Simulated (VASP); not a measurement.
# TaS2 (P6_3/mmc) in VASP: further runs

One crystal, TaS2, is run at these levels: PW91, RPBE+D3, PBE; tasks: relaxation of cell and atoms, single point.

All numbers are computed with VASP 6.6.1; they aren't measurements. Logs are shortened: lines on timing, memory, paths and dates and some standing lists are left out, and cuts for length are marked.

**1. Starting point**

The structure is hexagonal, space group P6_3/mmc (No. 194). The conventional cell has a = 3.339 Å, b = 3.339 Å, c = 12.551 Å, α = 90.00°, β = 90.00°, γ = 120.00°. Around Ta (site symmetry -6m2) lie 6 S at 2.47 Å. S (site symmetry 3m) is surrounded by 3 Ta at 2.47 Å.

The cell is a database's computed one.

**2. Relaxation of cell and atoms, PW91**

Input file INCAR:

```
SYSTEM = TaS2
PREC = Accurate
ENCUT = 600
EDIFF = 1E-6
ISMEAR = -1
SIGMA = 0.05
LREAL = .False.
LASPH = .True.
NELM = 100
ALGO = Normal
ISIF = 3
LWAVE = .False.
LCHARG = .False.
GGA = 91
IBRION = 2
NSW = 60
EDIFFG = -0.02
```

Input file KPOINTS:

```
Automatic mesh
0
Gamma
  9 9 3
  0 0 0
```

Input file POSCAR:

```
TaS2
1.0
    3.3385202152      0.0000000000      0.0000000000
   -1.6692601076      2.8912433174      0.0000000000
    0.0000000000      0.0000000000     12.5510734900
Ta S
2 4
Direct
    0.0000000000      0.0000000000      0.7500000000
    0.0000000000      0.0000000000      0.2500000000
    0.3333333333      0.6666666667      0.3734672200
    0.6666666667      0.3333333333      0.8734672200
    0.6666666667      0.3333333333      0.6265327800
    0.3333333333      0.6666666667      0.1265327800
```

Potentials or basis: VASP PAW PBE potentials, release 64 (Ta_pv, S).

Started as:

```console
$ cat potpaw_PBE.64/Ta_pv/POTCAR potpaw_PBE.64/S/POTCAR > POTCAR
$ mpirun -np 1 vasp_std > vasp.out
```

OUTCAR:

```text
SYSTEM = TaS2
   PREC = Accurate
   ENCUT = 600
   EDIFF = 1E-6
   ISMEAR = -1
   LREAL = .False.
   LASPH = .True.
   NELM = 100
   ISIF = 3
   GGA = 91
   IBRION = 2
   NSW = 60
   EDIFFG = -0.02

 ion  position               nearest neighbor table
   1  0.000  0.000  0.750-   4 2.47   5 2.47   4 2.47   5 2.47   4 2.47   5 2.47
   2  0.000  0.000  0.250-   3 2.47   6 2.47   3 2.47   6 2.47   3 2.47   6 2.47
   3  0.333  0.667  0.373-   2 2.47   2 2.47   2 2.47
   4  0.667  0.333  0.873-   1 2.47   1 2.47   1 2.47
   5  0.667  0.333  0.627-   1 2.47   1 2.47   1 2.47
   6  0.333  0.667  0.127-   2 2.47   2 2.47   2 2.47

  LATTYP: Found a hexagonal cell.
 ALAT       =     3.3385202152
 C/A-ratio  =     3.7594720658

  Lattice vectors:

 A1 = (   3.3385202152,   0.0000000000,   0.0000000000)
 A2 = (  -1.6692601076,   2.8912433174,   0.0000000000)
 A3 = (   0.0000000000,   0.0000000000,  12.5510734900)

Analysis of symmetry for initial positions (statically):
=====================================================================
 Subroutine PRICEL returns:
 Original cell was already a primitive cell.

 Routine SETGRP: Setting up the symmetry group for a
 hexagonal supercell.

 Subroutine GETGRP returns: Found 24 space group operations
 (whereof 12 operations were pure point group operations)
 out of a pool of 24 trial point group operations.

The static configuration has the point symmetry D_3d.
 The point group associated with its full space group is D_6h.

Analysis of symmetry for dynamics (positions and initial velocities):
=====================================================================
 Subroutine PRICEL returns:
 Original cell was already a primitive cell.

 Routine SETGRP: Setting up the symmetry group for a
 hexagonal supercell.

 Subroutine GETGRP returns: Found 24 space group operations
 (whereof 12 operations were pure point group operations)
 out of a pool of 24 trial point group operations.

The dynamic configuration has the point symmetry D_3d.
 The point group associated with its full space group is D_6h.

 Subroutine INISYM returns: Found 24 space group operations
 (whereof 12 operations are pure point group operations),
 and found     1 'primitive' translations

----------------------------------------------------------------------------------------

                                     Primitive cell

  volume of cell :     121.1489

  direct lattice vectors                    reciprocal lattice vectors
     3.338520215  0.000000000  0.000000000     0.299533906  0.172935981  0.000000000
    -1.669260108  2.891243317  0.000000000     0.000000000  0.345871962  0.000000000
     0.000000000  0.000000000 12.551073490     0.000000000  0.000000000  0.079674460

  length of vectors
     3.338520215  3.338520215 12.551073490     0.345871962  0.345871962  0.079674460

  position of ions in fractional coordinates (direct lattice)
     0.000000000  0.000000000  0.750000000
     0.000000000  0.000000000  0.250000000
     0.333333333  0.666666667  0.373467220
     0.666666667  0.333333333  0.873467220
     0.666666667  0.333333333  0.626532780
     0.333333333  0.666666667  0.126532780

  ion indices of the primitive-cell ions
   primitive index   ion index
                 1           1
                 2           2
                 3           3
                 4           4
                 5           5
                 6           6

----------------------------------------------------------------------------------------

 KPOINTS: Automatic mesh

Automatic generation of k-mesh.
 Grid dimensions read from file:
 generate k-points for:    9    9    3

 Generating k-lattice:

  Cartesian coordinates                     Fractional coordinates (reciprocal lattice)
     0.033281545  0.019215109  0.000000000     0.111111111  0.000000000  0.000000000
     0.000000000  0.038430218  0.000000000     0.000000000  0.111111111  0.000000000
     0.000000000  0.000000000  0.026558153     0.000000000  0.000000000  0.333333333

  Length of vectors
     0.038430218  0.038430218  0.026558153

  Shift w.r.t. Gamma in fractional coordinates (k-lattice)
     0.000000000  0.000000000  0.000000000

 Subroutine IBZKPT returns following result:
 ===========================================

 Found     24 irreducible k-points:

 Following reciprocal coordinates:
            Coordinates               Weight
  0.000000  0.000000  0.000000      1.000000
  0.111111 -0.000000  0.000000      6.000000
  0.222222 -0.000000  0.000000      6.000000
  0.333333 -0.000000  0.000000      6.000000
  0.444444 -0.000000  0.000000      6.000000
  0.111111  0.111111  0.000000      6.000000
[... 16 lines left out ...]
  0.333333  0.222222  0.333333     24.000000
  0.333333  0.333333  0.333333      4.000000
   k-points           NKPTS =     24   k-points in BZ     NKDIM =     24   number of bands    NBANDS=     27
   number of dos      NEDOS =    301   number of ions     NIONS =      6
   total plane-waves  NPLWV =  78400
   dimension x,y,z NGX =    28 NGY =   28 NGZ =  100
   dimension x,y,z NGXF=    56 NGYF=   56 NGZF=  200
   ions per type =               2   4
   NGX,Y,Z   is equivalent  to a cutoff of  13.94, 13.94, 13.25 a.u.
   NGXF,Y,Z  is equivalent  to a cutoff of  27.89, 27.89, 26.49 a.u.
 SYSTEM =  TaS2
   PREC   = accura    normal or accurate (medium, high low for compatibility)
   ISTART =      0    job   : 0-new  1-cont  2-samecut
   ICHARG =      2    charge: 1-file 2-atom 10-const
   ISPIN  =      1    spin polarized calculation?
   LNONCOLLINEAR =      F non collinear calculations
   LSORBIT =      F    spin-orbit coupling
   LASPH  =      T    aspherical Exc in radial PAW
   ENCUT  =  600.0 eV  44.10 Ry    6.64 a.u.   6.67  6.67 25.07*2*pi/ulx,y,z
   NELM   =    100;   NELMIN=  2; NELMDL= -5     # of ELM steps
   EDIFF  = 0.1E-05   stopping-criterion for ELM
   LREAL  =      F    real-space projection
   EDIFFG = -.2E-01   stopping-criterion for IOM
   NSW    =     60    number of steps for IOM
   IBRION =      2    ionic relax: 0-MD 1-quasi-New 2-CG
   NFREE  =      1    steps in history (QN), initial steepest desc. (CG)
   ISIF   =      3    stress and relaxation
   ISYM   =      2    0-nonsym 1-usesym 2-fastsym
   POTIM  = 0.5000    time-step for ionic-motion
   TEBEG  =    0.0;   TEEND  =   0.0 temperature during run
   PSTRESS=    0.0 pullay stress
   NELECT =      46.0000    total number of electrons
   NUPDOWN=      -1.0000    fix difference up-down
   EMIN   =  10.00;   EMAX   =-10.00  energy-range for DOS
   EFERMI =   0.00;   METHOD = LEGACY
   ISMEAR =    -1;   SIGMA  =   0.05  broadening in eV -4-tet -1-fermi 0-gaus
   EFERMI_NEDOS =   21; number of points for ismear=-14 and -15
   IALGO  =     38    algorithm
   IMIX   =      4    mixing-type and parameters
     AMIX     =   0.40;   BMIX     =  1.00
     AMIX_MAG =   1.60;   BMIX_MAG =  1.00
  volume/ion in A,a.u.               =      20.19       136.26
  Fermi-wavevector in a.u.,A,eV,Ry     =   1.185462  2.240198 19.120538  1.405320
  Thomas-Fermi vector in A             =   2.321655
   LORBIT       =      0    0 simple, 1 ext, 2 COOP (PROOUT), +10 PAW based schemes
   GGA     = 91    functional components
   LHFCALC =     F    Hartree Fock is set to
   AEXX    =    0.0000 exact exchange contribution
   IVDW    =     0    specifies the selected vdW correction
   LEPSILON=     F    determine dielectric tensor
   LRPA    =     F    only Hartree local field effects (RPA)
 conjugate gradient relaxation of ions
 non-spin polarized calculation
  energy-cutoff  :      600.00
  volume of cell :      121.15
 maximum number of plane-waves:      4095
 NGX is ok and might be reduce to    28
   NGX = 13   NGY = 13   NGZ = 51

--------------------------------------- Ionic step        1  -------------------------------------------

 number of electron      45.9999993 magnetization

 Free energy of the ion-electron system (eV)
  ---------------------------------------------------
  ext. energy  EPLUGINS =         0.00000000
  ---------------------------------------------------
  free energy    TOTEN  =       -46.39294634 eV

  energy without entropy =      -46.35608971  energy(sigma->0) =      -46.37451802

------------------------ aborting loop because EDIFF is reached ----------------------------------------

  FORCE on cell =-STRESS in cart. coord.  units (eV):
  Direction    XX          YY          ZZ          XY          YZ          ZX
  --------------------------------------------------------------------------------------
  -------------------------------------------------------------------------------------
  Total        1.0246208      1.0246208      2.1913168      0.0000000     -0.0000000      0.0000000
  in kB       13.5504659     13.5504659     28.9798567      0.0000000     -0.0000000      0.0000000
  external PRESSURE =      18.6935962 kB  Pullay stress =       0.0000000 kB
[... 101 lines left out ...]
  FREE ENERGIE OF THE ION-ELECTRON SYSTEM (eV)
  ---------------------------------------------------
  free  energy   TOTEN  =       -46.4046821969 eV

  energy  without entropy=      -46.3672938840  energy(sigma->0) =      -46.38598804

 E-fermi :   3.9231     XC(G=0): -10.0370

 val. band max:        3.9060990060   @ k =   0.4444   0.1111   0.3333
 cond. band min:       3.9984917687   @ k =   0.4444   0.1111   0.3333
 fundamental gap:      0.0923927627
 Fermi energy:         3.9230815176

 k-point     1 :       0.0000    0.0000    0.0000
  band No.  band energies     occupation
      1     -30.4907      2.00000
      2     -30.4907      2.00000
      3     -30.3872      2.00000
      4     -30.3872      2.00000
      5     -30.3872      2.00000
      6     -30.3872      2.00000
[... 709 lines left out ...]
     26       6.2450      0.00000
     27       7.9933      0.00000

 E-fermi :   3.6100     XC(G=0):  -9.8103

 val. band max:        3.5972360163   @ k =   0.4444   0.1111   0.3333
 cond. band min:       3.6703230795   @ k =   0.4444   0.1111   0.3333
 fundamental gap:      0.0730870632
 Fermi energy:         3.6099778734

 k-point     1 :       0.0000    0.0000    0.0000
  band No.  band energies     occupation
      1     -30.8016      2.00000
      2     -30.8015      2.00000
      3     -30.6988      2.00000
      4     -30.6988      2.00000
      5     -30.6988      2.00000
      6     -30.6988      2.00000
[... 709 lines left out ...]
     26       5.9050      0.00000
     27       7.7573      0.00000

[... ionic steps 4 to 20 ...]

--------------------------------------- Ionic step       21  -------------------------------------------

 number of electron      46.0000000 magnetization

------------------------ aborting loop because EDIFF is reached ----------------------------------------
[... 75 lines left out ...]
--------------------------------------- Ionic step       23  -------------------------------------------

 number of electron      46.0000000 magnetization

 Free energy of the ion-electron system (eV)
  ---------------------------------------------------
  ext. energy  EPLUGINS =         0.00000000
  ---------------------------------------------------
  free energy    TOTEN  =       -46.42523329 eV

  energy without entropy =      -46.38669524  energy(sigma->0) =      -46.40596427

 E-fermi :   3.2961     XC(G=0):  -9.5740

 val. band max:        3.2917353493   @ k =   0.4444   0.1111   0.3333
 cond. band min:       3.3482085516   @ k =   0.4444   0.1111   0.3333
 fundamental gap:      0.0564732023
 Fermi energy:         3.2961175801

 k-point     1 :       0.0000    0.0000    0.0000
  band No.  band energies     occupation
      1     -31.1127      2.00000
      2     -31.1127      2.00000
      3     -31.0059      2.00000
      4     -31.0059      2.00000
      5     -31.0059      2.00000
      6     -31.0059      2.00000
[... 742 lines left out ...]
  FREE ENERGIE OF THE ION-ELECTRON SYSTEM (eV)
  ---------------------------------------------------
  free  energy   TOTEN  =       -46.4252332928 eV

  energy  without entropy=      -46.3866952385  energy(sigma->0) =      -46.40596427

 reached required accuracy - stopping structural energy minimisation
```

Run time: 19 min. Hardware: 1 thread of AMD EPYC 7R43 (Zen 3), shared host; peak memory 0.28 GiB.

Results:

```yaml
Free_energy: -46.4252 eV
Relaxed_volume: 22.19 Å³/atom
Relaxed_cell: a = 3.346 Å, b = 3.346 Å, c = 13.735 Å, α = 90.00°, β = 90.00°, γ = 120.00°
Space_group_after_relaxing_to_0.05_Å: P6_3/mmc (No. 194)
Energy_gained_by_relaxing: 5.4 meV/atom
Ionic_steps: 23
Pressure_after_relaxing: 0.0 GPa
Largest_force_after_relaxing: 0.019 eV/Å
Band_gap_on_the_k_mesh: none (metal or under the smearing width)
```

Forces in eV/Å, atoms in the order of the input:
```
Ta   0.000  0.000  0.000
Ta   0.000  0.000  0.000
S    0.000  0.000 -0.019
S    0.000  0.000 -0.019
S    0.000  0.000  0.019
S    0.000  0.000  0.019
```

Step by step:
| step | energy change (eV) | largest force (eV/Å) | pressure (GPa) | volume (Å³) |
| --- | --- | --- | --- | --- |
| 1 | 0.0000 | 0.2452 | 1.87 | 121.15 |
| 2 | 0.0260 | 0.5658 | -3.15 | 125.32 |
| 3 | -0.0117 | 0.0567 | -0.02 | 122.62 |
| 4 | -0.0117 | 0.0510 | 0.01 | 122.59 |
| 5 | -0.0129 | 0.0630 | 0.10 | 122.66 |
| 6 | -0.0140 | 0.0811 | 0.23 | 122.77 |
| 7 | -0.0148 | 0.0782 | 0.19 | 122.98 |
| 8 | -0.0172 | 0.0685 | 0.10 | 123.59 |
| 9 | -0.0208 | 0.0486 | -0.10 | 124.83 |
| 10 | -0.0237 | 0.0028 | -0.42 | 127.32 |
| 11 | -0.0243 | 0.0038 | -0.37 | 127.47 |
| 12 | -0.0260 | 0.0250 | -0.20 | 127.92 |
| 13 | -0.0283 | 0.0695 | 0.16 | 128.83 |
| 14 | -0.0280 | 0.1685 | 0.91 | 130.63 |
| 15 | -0.0288 | 0.1320 | 0.61 | 129.92 |
| 16 | -0.0299 | 0.1056 | 0.52 | 130.45 |
| 17 | -0.0311 | 0.0684 | 0.40 | 131.20 |
| 18 | -0.0321 | 0.0010 | 0.17 | 132.69 |
| 19 | -0.0321 | 0.0114 | 0.14 | 132.90 |
| 20 | -0.0322 | 0.0145 | 0.10 | 133.01 |
| 21 | -0.0323 | 0.0251 | -0.13 | 133.36 |
| 22 | -0.0323 | 0.0222 | -0.10 | 133.26 |
| 23 | -0.0323 | 0.0193 | -0.04 | 133.16 |

Final structure:
```
Ta S
1.0
     3.34591    0.00000    0.00000
    -1.67295    2.89764    0.00000
     0.00000    0.00000   13.73496
Ta S
2 4
Cartesian
  0.0000 0.0000 10.3012
  0.0000 0.0000 3.4337
  0.0000 1.9318 4.9977
  1.6730 0.9659 11.8652
  1.6730 0.9659 8.7372
  0.0000 1.9318 1.8697
```

Levels at points of the mesh, in eV from the Fermi level:
```csv
k point,band 18,band 19,band 20,band 21,band 22,band 23,band 24,band 25,band 26,band 27
"(0.00, 0.00, 0.00)",-1.32,-1.32,-1.31,-1.31,-0.96,0.77,1.36,3.21,3.21,3.25
```

Caveat: the PAW data sets were made with another functional, which shifts forces and pressure a little; this functional lacks dispersion, which binds the layers, so the pressure and a relaxed spacing across them are unreliable. Spin-orbit coupling is left out, which matters for the levels of Ta.

**3. Relaxation of cell and atoms, RPBE+D3**

Input file INCAR:

```
SYSTEM = TaS2
PREC = Accurate
ENCUT = 600
EDIFF = 1E-7
ISMEAR = -1
SIGMA = 0.05
LREAL = .False.
LASPH = .True.
NELM = 80
ALGO = Fast
ISIF = 3
LWAVE = .False.
LCHARG = .False.
GGA = RP
IVDW = 11
IBRION = 2
NSW = 60
EDIFFG = -0.01
```

Input file KPOINTS:

```
regular mesh
0
Gamma
  9 9 3
  0 0 0
```

POSCAR is that of step 2.

Potentials or basis: VASP PAW PBE potentials, release 64 (Ta_pv, S).

Started as:

```console
$ cat potpaw_PBE.64/Ta_pv/POTCAR potpaw_PBE.64/S/POTCAR > POTCAR
$ mpirun -np 1 vasp_std > vasp.out
```

Wall time 19 min (1 thread of AMD EPYC 7R13 (Zen 3), shared host); peak memory 0.31 GiB.

Results (log left out):

- Free energy: -46.4507 eV
- Relaxed volume: 19.43 Å³/atom
- Relaxed cell: a = 3.333 Å, b = 3.333 Å, c = 12.114 Å, α = 90.00°, β = 90.00°, γ = 120.00°
- Space group after relaxing (to 0.05 Å): P6_3/mmc (No. 194)
- Energy gained by relaxing: 5.8 meV/atom
- Ionic steps: 11
- Pressure after relaxing: 0.0 GPa
- Band gap on the k mesh: none (metal or under the smearing width)
- Dispersion energy per atom: -0.405 eV

The path:
```tsv
step	energy change (eV)	largest force (eV/Å)	pressure (GPa)	volume (Å³)
1	0.0000	0.3760	0.80	121.15
2	0.0060	0.2518	-2.39	122.93
3	-0.0086	0.0964	-0.57	121.91
4	-0.0131	0.0803	-0.20	121.01
5	-0.0143	0.0682	0.11	120.38
6	-0.0178	0.0637	0.08	120.01
7	-0.0268	0.0498	0.05	118.89
8	-0.0350	0.0207	0.08	116.66
9	-0.0350	0.0184	0.09	116.52
10	-0.0347	0.0496	-0.30	116.73
11	-0.0350	0.0019	-0.01	116.57
```

Final structure:
```
Ta S
1.0
     3.33336    0.00000    0.00000
    -1.66668    2.88677    0.00000
     0.00000    0.00000   12.11429
Ta S
2 4
Cartesian
  0.0000 0.0000 9.0857
  0.0000 0.0000 3.0286
  0.0000 1.9245 4.5950
  1.6667 0.9623 10.6521
  1.6667 0.9623 7.5193
  0.0000 1.9245 1.4622
```

Levels at points of the mesh, in eV from the Fermi level:
```tsv
k point	band 19	band 20	band 21	band 22	band 23	band 24	band 25	band 26
(0.00, 0.00, 0.00)	-1.36	-1.32	-1.32	-0.26	0.65	1.63	3.11	3.11
```

Caveat: the PAW data sets were made with another functional, which shifts forces and pressure a little. The run has no spin-orbit coupling, so splittings on Ta are missing.

**4. Single point, PBE**

Input file INCAR:

```
PREC = Accurate ; ENCUT = 520
EDIFF = 1E-7 ; ISMEAR = 0
SIGMA = 0.014 ; LREAL = F
LASPH = T ; NELM = 100
ALGO = Normal ; ISIF = 2
LWAVE = F ; LCHARG = F
GGA = PE
```

Input file KPOINTS:

```
Automatic mesh
0
Gamma
  9 9 3
```

POSCAR is that of step 3.

Started as:

```console
$ cat potpaw_PBE.64/Ta_pv/POTCAR potpaw_PBE.64/S/POTCAR > POTCAR
$ mpirun -np 1 vasp_std > vasp.out
```

It took 2.3 min on 1 thread of AMD EPYC 7R13 (Zen 3), shared host; peak memory 0.25 GiB.

Results (log left out):

* Free energy: -46.4193 eV
* Pressure: 1.4 GPa
* Largest force: 0.209 eV/Å
* Band gap on the k mesh: none (metal or under the smearing width)

Forces in eV/Å, atoms in the order of the input:
```
Ta   0.000  0.000  0.000
Ta   0.000  0.000  0.000
S    0.000  0.000  0.209
S    0.000  0.000  0.209
S    0.000  0.000 -0.209
S    0.000  0.000 -0.209
```

Stress tensor (GPa, compression positive):
```
0.71 0.00 0.00
0.00 0.71 0.00
0.00 0.00 2.71
```

Levels at points of the mesh, in eV from the Fermi level:
| k point | band 18 | band 19 | band 20 | band 21 | band 22 | band 23 | band 24 | band 25 | band 26 | band 27 |
| --- | --- | --- | --- | --- | --- | --- | --- | --- | --- | --- |
| (0.00, 0.00, 0.00) | -1.33 | -1.33 | -1.31 | -1.31 | -0.42 | 0.78 | 1.65 | 3.23 | 3.32 | 3.36 |

Caveat: this functional lacks dispersion, which binds the layers, so the pressure and a relaxed spacing across them are unreliable.

**5. The reference run**

An earlier run on the cell as given: functional PBE; potentials or basis VASP PAW PBE potentials, release 64 (Ta_pv, S); cutoff 520 eV; k mesh 9 × 9 × 3; occupations fermi-dirac, width 0.05 eV; no spin polarisation.

* Pressure: 1.4 GPa
* Largest force: 0.200 eV/Å
* Band gap on the k mesh: none (metal or under the smearing width)

**6. The runs side by side**

| task | level | cell | cutoff (eV) | smearing | gap on the mesh (eV) | pressure (GPa) | relaxed volume (Å³/atom) | largest force (eV/Å) |
| --- | --- | --- | --- | --- | --- | --- | --- | --- |
| relaxation of cell and atoms | PW91 | relaxed | 600 | fermi-dirac 0.05 eV | none | 0.0 | 22.19 | 0.02 |
| relaxation of cell and atoms | RPBE+D3 | relaxed | 600 | fermi-dirac 0.05 eV | none | 0.0 | 19.43 | - |
| single point | PBE | as given | 520 | gaussian 0.014 eV | none | 1.4 | - | 0.21 |
| single point | PBE | as given | 520 | fermi-dirac 0.05 eV | none | 1.4 | - | 0.20 |

Alike in all rows: potentials or basis VASP PAW PBE potentials, release 64 (Ta_pv, S); no spin polarisation; k mesh 9 × 9 × 3.

Caveats: this functional lacks dispersion, which binds the layers, so the pressure and a relaxed spacing across them are unreliable (some runs); the PAW data sets were made with another functional, which shifts forces and pressure a little (some runs).

Total energies depend on the potentials used, so only differences within one code and one set of settings carry meaning.
